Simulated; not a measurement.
# ScRu3C, space group Pm-3m: a charge-density difference against the sublattices

Computed with an electronic-structure code through its Python package.

Interactive session:
```pycon
>>> import warnings
>>> import dft as az
>>> import numpy as np
>>> vectors0 = np.array([
...     [4.061307, 0.0, 0.0],
...     [0.0, 4.061307, 0.0],
...     [0.0, 0.0, 4.061307],
... ])
>>> sites = [
...     ("Sc", [0.0, 0.0, 0.0]),
...     ("Ru", [0.0, 0.5, 0.5]),
...     ("Ru", [0.5, 0.0, 0.5]),
...     ("Ru", [0.5, 0.5, 0.0]),
...     ("C", [0.5, 0.5, 0.5]),
... ]
>>> def on_lattice(cell):
...     crystal = az.Crystal(lattice=az.Lattice.of(cell))
...     for symbol, position in sites:
...         crystal = crystal.atom(symbol, position)
...     return crystal
...
>>> warnings.simplefilter("ignore", az.DeckWarning)
>>> # one cutoff and one grid for all runs, so that the fields can be subtracted
>>> def solve(crystal):
...     return (
...         crystal.calculation()
...         .functional("pbesol", dispersion="d3bj")
...         .occupations("fermi_dirac", width=0.05)
...         .basis(460, grid_basis="typed")
...         .kpoints(6, 6, 6)
...         .density()
...         .run(threads=1)
...     )
...
>>> whole = solve(on_lattice(vectors0))

>>> difference = whole.density().channels[0].density_e_per_ang3.copy()
>>> binding = whole.report["free_energy_ev"]
>>> for element in ["Sc", "Ru", "C"]:
...     part = az.Crystal(lattice=az.Lattice.of(vectors0))
...     for symbol, position in sites:
...         if symbol == element:
...             part = part.atom(symbol, position)
...     alone = solve(part)
...     difference -= alone.density().channels[0].density_e_per_ang3
...     binding -= alone.report["free_energy_ev"]
...     print(f"{element} sublattice: {alone.report['n_electrons']:g} electrons, {alone.report['n_iterations']} iterations")
...
RunWarning: dispersion: an atom stands within reach of a switch of its C6 between two reference coordination numbers of its element: through that C6 alone, e_disp changes by 0.025 eV or more while [...]
Sc sublattice: 11 electrons, 6 iterations
Ru sublattice: 48 electrons, 6 iterations
C sublattice: 4 electrons, 6 iterations
>>> voxel = abs(np.linalg.det(vectors0)) / difference.size
>>> print(f"energy of the crystal less its unpolarised sublattices: {binding / len(sites):.4f} eV/atom")
energy of the crystal less its unpolarised sublattices: -4.0292 eV/atom
>>> print(f"net charge of the difference {difference.sum() * voxel:.5f} e, charge moved {0.5 * np.abs(difference).sum() * voxel:.3f} e")
net charge of the difference 0.00000 e, charge moved 0.955 e
>>> print(f"extremes {difference.min():.4f} and {difference.max():.4f} e/A^3")
extremes -0.1722 and 0.2751 e/A^3
>>> for (symbol, position) in sites:
...     index = tuple(int(round(p * n)) % n for p, n in zip(position, difference.shape))
...     print(f"  change of the pseudo-density at the grid point nearest {symbol}: {difference[index]:+.4f} e/A^3")
...
  change of the pseudo-density at the grid point nearest Sc: -0.0748 e/A^3
  change of the pseudo-density at the grid point nearest Ru: -0.0450 e/A^3
  change of the pseudo-density at the grid point nearest Ru: -0.0450 e/A^3
  change of the pseudo-density at the grid point nearest Ru: -0.0450 e/A^3
  change of the pseudo-density at the grid point nearest C: +0.2066 e/A^3
>>> profile = difference.mean(axis=(0, 1))
>>> print("planar mean along the third vector:", np.round(profile[:: max(len(profile) // 12, 1)], 4))
planar mean along the third vector: [ 0.0102 -0.001  -0.008  -0.003   0.006   0.0073  0.006  -0.0124 -0.0124
  0.006   0.0073  0.006  -0.003  -0.008  -0.001 ]
```

Notes:
- These settings explore the input space; cutoff and mesh may be short of convergence.
- Dispersion corrections can be off by several per cent in the lattices of metals, and by several GPa in the pressure at a fixed cell.
- The mesh is modest for a metal, so energies can be off by several to tens of meV an atom and pressures by half a GPa or more; differences at equal mesh fare better.
- Grid values close to the nuclei reflect the PAW or pseudopotential construction, not the all-electron fields.
- The structure comes from a database of computed cells and needn't be a stable or known phase.
- Warnings are shown shortened and without file and line.
- Charge moved counts every rearrangement, bonding and polarisation too, and is no transfer between atoms; the bare sublattices are artificial references. Values near the nuclei depend on the potentials.
- The script silences the warnings on its input, which a real study should read.
- Run time: 6.3 s on 1 thread of Intel(R) Xeon(R) Platinum 8259CL CPU @ 2.50GHz (Skylake/Cascade Lake), with other jobs on the host, peak memory 0.45 GiB.

(Lines on the test bed's own set-up are left out of the output.)
